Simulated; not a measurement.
Method: DFT r2SCAN, scalar-relativistic, plane waves, PAW. Settings: cutoff 500 eV, Γ-centred meshes no coarser than 0.19 Å⁻¹ for metals and 0.3 Å⁻¹ for insulators (2π included), Gaussian smearing.

These are static lattice energies at zero pressure. Only the structures computed here compete, so a lower one can exist. The k mesh leaves about 4 meV/atom of noise in metals. Spin–orbit coupling is left out. No run is spin-polarised.

Order these relaxed structures of ZnSb by energy, lowest first, with the energy over the lowest of them.
A.

```xyz
2
Lattice="3.5058 0.0000 0.0000 0.0000 3.5058 0.0000 0.0000 0.0000 3.5058" Properties=species:S:1:pos:R:3 pbc="T T T"
Zn    0.0000    0.0000    0.0000
Sb    1.7529    1.7529    1.7529
```

B.

```xyz
2
Lattice="0.0000 2.8091 2.8091 2.8091 0.0000 2.8091 2.8091 2.8091 0.0000" Properties=species:S:1:pos:R:3 pbc="T T T"
Zn    0.0000    0.0000    0.0000
Sb    2.8091    2.8091    2.8091
```

C.

```xyz
16
Lattice="6.2214 0.0000 0.0000 0.0000 7.7294 0.0000 0.0000 0.0000 8.1386" Properties=species:S:1:pos:R:3 pbc="T T T"
Zn    2.8817    0.8051    7.1084
Zn    0.2290    6.9242    3.0391
Zn    5.9924    3.0596    1.0302
Zn    3.3397    4.6698    5.0996
Zn    3.3397    6.9242    1.0302
Zn    5.9924    0.8051    5.0996
Zn    0.2290    4.6698    7.1084
Zn    2.8817    3.0596    3.0391
Sb    0.8797    0.6426    0.8852
Sb    2.2310    7.0867    4.9545
Sb    3.9904    3.2221    7.2534
Sb    5.3416    4.5073    3.1841
Sb    5.3416    7.0867    7.2534
Sb    3.9904    0.6426    3.1841
Sb    2.2310    4.5073    0.8852
Sb    0.8797    3.2221    4.9545
```

C (0 meV/atom), B (188 meV/atom), A (413 meV/atom).

Time and hardware: 5 of the runs behind this (r2SCAN cell relaxation; inputs of 2 to 16 atoms) took 46 s to 5.3 min of wall time each (median 76 s), on 1 to 4 threads of Intel Xeon 6975P-C (Granite Rapids) or Intel Xeon Platinum 8488C (Sapphire Rapids), where recorded. Launch command of the longest: `dft run input.yaml --threads 4 --pin off --max-ram 8192MiB --backend cpu --events-out ev --progress --plain --runs-dir out`. Some hosts were shared with other jobs. The program was a development build.
